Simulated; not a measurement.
The system is MnAu.

```
CELL_PARAMETERS angstrom
3.18872 0.00000 0.00000
0.00000 3.18872 0.00000
0.00000 0.00000 3.30986
ATOMIC_POSITIONS crystal
Au 0.00000 0.00000 0.00000
Mn 0.50000 0.50000 0.50000
```

The cell comes from a database or a generator and needn't be the stable form of this composition.

Base run:

| Item | Value |
| --- | --- |
| Program | unnamed code |
| Functional | PBE |
| Potentials or basis | built-in PAW |
| Cutoff | 420 eV (not typed: the program's choice for these potentials) |
| k mesh | 8 × 8 × 8 |
| Occupations | fermi-dirac, width 0.05 eV |
| Spin | no spin polarisation |

Its results: band gap on the k mesh none (metal or under the smearing width); pressure -19.2 GPa.

Q: The run is repeated on the same cell with these changes: spin from no spin polarisation to collinear spin, ferromagnetic start. What comes out?

A: Band gap on the k mesh none (metal or under the smearing width); pressure -1.5 GPa; net moment 4.11 μB per cell; site moments Au +0.08; Mn +3.94 μB.

Timing: of two timed runs behind this (PBE single point; inputs of 2 atoms), the shorter needed 1.4 s of wall time and the longer 4.9 s, on 2 threads of Arm Neoverse V2. The hosts were shared, so the times are rough. The program was a development build.
